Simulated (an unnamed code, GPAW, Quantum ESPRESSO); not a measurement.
Fitting the PBEsol energy curve of PtNi3

It takes space group Pm-3m (No. 221, cubic). Conventional cell: a = 3.625 Å, b = 3.625 Å, c = 3.625 Å, α = 90.00°, β = 90.00°, γ = 90.00°. Around Pt (site symmetry m-3m) lie 12 Ni at 2.56 Å. Ni (site symmetry 4/mmm) is surrounded by 4 Pt at 2.56 Å and 8 Ni at 2.56 Å.

The cell comes from a database or a generator and needn't be the stable form of this composition.

The cell was scaled at fixed shape and fractions and run with GPAW, PAW data sets generated for this functional, cutoff 600 eV; PBEsol, k mesh 7 × 7 × 7 on the cell of 4 atoms, fermi-dirac occupations of 0.05 eV, collinear spin, ferromagnetic start, no spin-orbit coupling. Energies are those that the program minimises, any entropy of the smearing included. For a metal such a mesh isn't converged to the digits shown. The magnetic state is the one that the start led to, which needn't be the lowest.

```tsv
V (Å³/atom)	energy over the lowest row (meV/atom)
11.1902	21.75
11.4282	6.57
11.6663	0.00
11.9044	1.07
12.1425	8.86
12.3806	?
12.6187	41.41
```

Problem. Fit the third-order Birch-Murnaghan form, give V0, B0 and B′, and predict the energy left open.

Solution. With y = (V0/V)^(2/3), E = E0 + (9 V0 B0/16) [(y - 1)³ B′ + (y - 1)² (6 - 4y)]. Least squares through the rows shown give V0 = 11.7488 Å³/atom, E0 = -0.44 meV, B0 = 241.8 GPa (1 eV/Å³ = 160.218 GPa) and B′ = 5.28, with a largest miss of 0.01 meV. At V = 12.3806 the form with these constants gives 22.54 meV; the run gave 22.56 meV an atom. Other set-ups at this level, from all their volumes (Å³/atom, GPa): unnamed code, all-electron LAPW, scalar-relativistic: V0 11.643, B0 241.1; Quantum ESPRESSO, GBRV 1.5 PBEsol: V0 11.647, B0 239.3.

Wall times with 4 atoms in the input: PBEsol equation of state in the unnamed code, 1.8 min on 4 threads of Intel Xeon Platinum 8488C (Sapphire Rapids). The hosts were shared with other jobs. The unnamed code was a development build. Quantum ESPRESSO was version 7.5.
